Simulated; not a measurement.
**InTe: frozen-core PAW against all-electron methods**

```yaml
crystal:
  lattice:
    - [3.61000, 0.00000, 0.00000]
    - [0.00000, 3.61000, 0.00000]
    - [0.00000, 0.00000, 3.53780]
  atoms:
    - { symbol: In, position: [0.00000, 0.00000, 0.00000] }
    - { symbol: Te, position: [0.50000, 0.50000, 0.50000] }
```

Atom numbers follow the list: In1, Te2.

The cell comes from COD entry 1537671, which wasn't checked; take it as a given geometry. The listed cell was then made from it by scaling, straining or moving an atom.

No spin–orbit coupling, which matters for the heavy atoms here.

Methods: DFT, LDA, PAW with the program's default frozen-core files, scalar-relativistic; DFT, LDA, all-electron PAW with datasets made for the crystal, scalar-relativistic; DFT, LDA, all-electron LAPW, scalar-relativistic.

For PAW: a Γ-centred 10×10×10 k mesh, Fermi–Dirac smearing of 0.05 eV, cutoff 420 eV, no spin polarisation; the PAW files were made with PBE, and the program remakes their frozen cores for this functional. The crystal-made all-electron datasets (AE datasets) take a cutoff of 260 eV at this cell. LAPW targets a basis error of 1 meV/atom. The runs share mesh, smearing and spin set-up. Plane-wave (PAW) pressures include the program's estimate of the Pulay term.

Stress and pressure are positive in compression.

Spin–orbit coupling is left out, which moves gradients at and beside heavy atoms by some per cent and at worst by a factor of two.

In a metal, gradients converge slowly with the k mesh: the values move by tens of per cent from one mesh to another, at times in sign, so only the comparison on one mesh counts.

```
                             quantity    PAW  AE datasets   LAPW
                       pressure (GPa)  10.04        10.07  10.08
                      stress xx (GPa)   9.92         9.95   9.95
                      stress zz (GPa)  10.30        10.33  10.33
field gradient Vzz at Te2 (10²¹ V/m²)   4.32         4.37      –
```

PAW's pressure differs from the LAPW value by -0.03 GPa.

Cost: 3 timed runs behind this (inputs of 2 atoms) took 11 to 37 s of wall time each, on one thread of Arm Neoverse V2. Launch command: `dft run input.yaml --threads 1 --pin off --max-ram 3072MiB --backend cpu --events-out ev --progress --plain --runs-dir out`. The hosts were shared, and the program was a development build.
